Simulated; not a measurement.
Crystal: Cu3Pd.

```
Pd Cu
1.0
     3.69000    0.00000    0.00000
     0.00000    3.69000    0.00000
     0.00000    0.00000    3.69000
Pd Cu
1 3
Direct
  0.00000 0.00000 0.00000
  0.50000 0.50000 0.00000
  0.50000 0.00000 0.50000
  0.00000 0.50000 0.50000
```

```yaml
Program: an electronic-structure code
Task: relaxation of cell and atoms
Functional: PBEsol
Potentials_or_basis: built-in PAW
Cutoff: "420 eV (not typed: the program's choice for these potentials)"
k_mesh: 7 × 7 × 7
Occupations: fermi-dirac, width 0.05 eV
Spin: no spin polarisation
```

At the start: volume 12.56 Å³/atom.

Question: Where does the relaxation end?

Answer: It ends after 5 steps and the volume is 12.21 Å³/atom (-2.8 %); space group Pm-3m (No. 221, to 0.05 Å).

The path:
| step | energy change (eV) | largest force (eV/Å) | volume (Å³) |
| --- | --- | --- | --- |
| 1 | 0.0000 | 0.0000 | 50.24 |
| 2 | -0.0203 | 0.0000 | 49.18 |
| 3 | -0.0217 | 0.0000 | 48.82 |
| 4 | -0.0217 | 0.0000 | 48.84 |
| 5 | -0.0208 | 0.0000 | 48.84 |

Final structure:
```cif
data_structure
_symmetry_space_group_name_H-M 'P 1'
_symmetry_Int_Tables_number 1
_cell_length_a 3.6554
_cell_length_b 3.6554
_cell_length_c 3.6554
_cell_angle_alpha 90.000
_cell_angle_beta 90.000
_cell_angle_gamma 90.000
_cell_volume 48.84
loop_
_atom_site_label
_atom_site_type_symbol
_atom_site_fract_x
_atom_site_fract_y
_atom_site_fract_z
_atom_site_occupancy
Pd1 Pd 0.00000 0.00000 0.00000 1
Cu1 Cu 0.50000 0.50000 0.00000 1
Cu2 Cu 0.50000 0.00000 0.50000 1
Cu3 Cu 0.00000 0.50000 0.50000 1
```

Caveat: the plane-wave basis is chosen anew once the cell has moved, so the energies of steps on either side of that aren't comparable; the PAW data sets come from PBE, with cores solved anew for the run's functional, which leaves a small shift of forces and pressure.

Time and hardware: the PBEsol cell relaxation behind this (4 atoms in its input) took 7.8 s of wall time on 2 threads of Arm Neoverse V1, with a peak memory of 0.36 GiB. The command was `dft run input.yaml --threads 2 --pin off --max-ram 5632MiB --backend cpu --events-out ev --progress --plain --runs-dir out`. The host was shared, and the program was a development build.
